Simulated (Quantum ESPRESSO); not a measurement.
ZrPbO3: zone-centre phonons under several settings

```
Pb Zr O
1.0
     4.13400    0.00000    0.00000
     0.00000    2.94500    2.94850
     0.00000   -2.94500    2.94850
Pb Zr O
1 1 3
Direct
  0.00000 0.00000 0.00000
  0.50000 0.53100 0.53100
  0.00000 0.52000 0.52000
  0.50000 0.03800 0.51800
  0.50000 0.51800 0.03800
```

All runs used Quantum ESPRESSO 7.5; potentials PseudoDojo 0.4.1 SR PBEsol standard; k mesh 2 × 2 × 2, shifted; no spin polarisation; cutoff 1143 eV; occupations smeared at first, fixed for the response.

```tsv
level	geometry	volume (Å³/atom)	pressure (GPa)	lowest optical mode without the field (cm⁻¹)	highest optical mode without the field (cm⁻¹)	sum of the Born charges (e)
PBEsol	relaxed at 0 GPa	?	0.0	?	?	?
PBEsol	relaxed at 5 GPa	14.05	5.0	46i	573	0.07
PBEsol	relaxed at 10 GPa	13.66	10.0	41i	612	-0.02
PBEsol	relaxed at 20 GPa	13.01	20.0	34i	681	-0.18
PBEsol	relaxed at 40 GPa	12.08	40.0	23i	793	-0.45
```

Problem. What stands in the row left open?

Solution. Volume 14.51 Å³/atom; lowest optical mode without the field 51i cm⁻¹; highest optical mode without the field 531 cm⁻¹; sum of the Born charges 0.17 e.

Values marked i are imaginary: the cell is unstable against those modes at that level, or the meshes are too thin.

Caveats: all runs use coarse meshes; some modes are imaginary; the cell is more than 3 GPa from zero pressure, which shifts response properties (some runs); the volume moved by over 15 % at a fixed basis, so the end points are rough (some runs).

For the row left open. Caveat: the k mesh is coarse (spacing up to 0.76 Å⁻¹), so the values aren't converged; the mesh is thin for the dielectric tensor, Born charges and intensities, which usually come out too large; some modes are imaginary; the Born charges break their sum rule by 0.17 e, a sign of too thin a mesh.

Time and hardware: 5 timed runs behind this (PBEsol phonon) needed 8.5 to 9.6 min of wall time each (median 9.2 min), on one thread of Arm Neoverse V1. The hosts were shared with other jobs, which can slow a run.
